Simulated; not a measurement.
Structure: K₂SnHgTe₄ (I-42m) from a database of computed structures, at its r2SCAN minimum. It is tetragonal, I-42m (No. 121); a = 8.707 Å, c = 7.420 Å in the conventional setting, 35.16 Å³ an atom. K has 8 Te at 3.67–3.76 Å and 2 K at 3.71 Å; Sn has 4 Te at 2.78 Å; Hg has 4 Te at 2.90 Å; Te has 1 Sn at 2.78 Å and 1 Hg at 2.90 Å and 4 K at 3.67–3.76 Å.

4 runs of a plane-wave code on this cell differ in the functional (and in the settings that go with it). Levels are in eV from each run's valence top; v1 is the last filled band, c1 the first empty one.

Run A, mean stress -0.3 GPa (compression positive):
```tsv
point	v4	v3	v2	v1	c1	c2
Γ	-0.48	-0.14	-0.10	-0.10	2.92	4.08
X	-0.92	-0.87	-0.43	-0.12	2.91	3.79
M	-1.45	-0.32	-0.29	-0.29	1.82	4.46
Z	-1.30	-0.32	-0.24	-0.24	2.02	3.84
```

Run B, mean stress 0.0 GPa (compression positive):
```tsv
point	v4	v3	v2	v1	c1	c2
Γ	-0.40	-0.22	-0.09	-0.09	1.96	2.79
X	-0.90	-0.80	-0.41	-0.11	1.79	2.66
M	-1.31	-0.28	-0.28	-0.26	0.77	3.20
Z	-1.20	-0.26	-0.24	-0.24	0.96	2.67
```

Run C, mean stress +0.9 GPa (compression positive):
```tsv
point	v4	v3	v2	v1	c1	c2
Γ	-0.38	-0.23	-0.10	-0.10	1.54	2.53
X	-0.91	-0.78	-0.42	-0.11	1.55	2.33
M	-1.29	-0.29	-0.29	-0.24	0.52	2.88
Z	-1.18	-0.24	-0.24	-0.24	0.71	2.37
```

Run D, mean stress -0.2 GPa (compression positive):
```tsv
point	v4	v3	v2	v1	c1	c2
Γ	-0.45	-0.16	-0.10	-0.10	2.29	3.37
X	-0.88	-0.87	-0.42	-0.12	2.24	3.12
M	-1.41	-0.30	-0.28	-0.28	1.18	3.76
Z	-1.27	-0.30	-0.24	-0.24	1.38	3.17
```

**Question.** Match the runs to PBE, r2SCAN, HSE06, PBE0.

**Answer.** A is PBE0, B is r2SCAN, C is PBE, D is HSE06. In order of the gap: PBE 0.52, r2SCAN 0.77, HSE06 1.18, PBE0 1.82 eV.

No spin polarisation and no zero-point or thermal motion.

Spin-orbit coupling is left out; in compounds of Pb, Bi, Tl or Hg it can lower a gap by up to about 1 eV, split its edges or invert the bands.

The stress of a hybrid is loosely converged in these runs.

Wall time of the runs with 8 atoms in the input: r2SCAN single point, 16 s; PBE relaxation, 16 s; PBE band structure, 23 s; r2SCAN relaxation, 54 s; HSE06 single point, 5.4 min; PBE0 single point, 5.7 min. They ran on 4 threads of Arm Neoverse V2. Launch command: `dft run input.yaml --threads 4 --pin off --max-ram 5529MiB --backend cpu --events-out ev --progress --plain --runs-dir out`. This isn't a like-for-like benchmark. The hosts were shared with other jobs. The program was a development build.
